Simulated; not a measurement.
# GeS$_{2}$ (P4_2/nmc), one atom moved along a line

These are results of an electronic-structure code, DFT PBEsol, scalar-relativistic, plane waves, PAW, not measurements. The runs took a 420 eV cutoff, a Γ-centred 8×8×4 mesh and Gaussian smearing (0.05 eV). No spin polarisation. Energies are free energies at this smearing, counted from the undisturbed cell; pressure is positive in compression.

The starting cell (relaxed at this level; this form isn't the usual structure):

```
Ge S
1.0
     3.47058    0.00000    0.00000
     0.00000    3.47058    0.00000
     0.00000    0.00000   11.07014
Ge S
2 4
Cartesian
  0.0000 0.0000 5.5351
  1.7353 1.7353 0.0000
  0.0000 1.7353 9.6498
  0.0000 1.7353 4.1147
  1.7353 0.0000 6.9554
  1.7353 0.0000 1.4203
```

The cell holds layers and no dispersion correction was added, so their binding is poorly described.

Atom 3 (S) is moved by x along the Cartesian unit vector (0.000, 1.000, 0.000); the cell and all other atoms stay fixed.

| x (Å) | ΔE (meV/cell) | force along x on the moved atoms (eV/Å) | pressure (GPa) | gap on the mesh (eV) |
| --- | --- | --- | --- | --- |
| -0.6000 | 311.6 | 1.19 | -0.9 | 0.73 |
| -0.3600 | 99.9 | 0.60 | -0.4 | 1.01 |
| -0.1200 | 10.2 | 0.17 | 0.0 | 1.02 |
| 0.0000 | 0.0 | 0.00 | 0.0 | 1.01 |
| 0.2400 | 42.3 | -0.37 | -0.2 | 1.02 |
| 0.4200 | 139.8 | ? | ? | 1.00 |
| 0.4800 | 188.0 | ? | ? | 0.99 |
| 0.5400 | 245.1 | -1.03 | -0.8 | 0.88 |

By symmetry 0.6000 repeats -0.6000, -0.4800 repeats 0.4800, 0.3600 repeats -0.3600, -0.2400 repeats 0.2400, 0.1200 repeats -0.1200 in energy; the slope of the energy along the path changes sign there.

Task: Give the withheld values.

Result: force along x on the moved atoms (eV/Å) at x (Å) = 0.4200: -0.73; pressure (GPa) at x (Å) = 0.4200: -0.5; force along x on the moved atoms (eV/Å) at x (Å) = 0.4800: -0.88; pressure (GPa) at x (Å) = 0.4800: -0.6.

Cost: 8 runs of about 3.8 core-minutes in all, on Arm Neoverse V2 (shared hosts).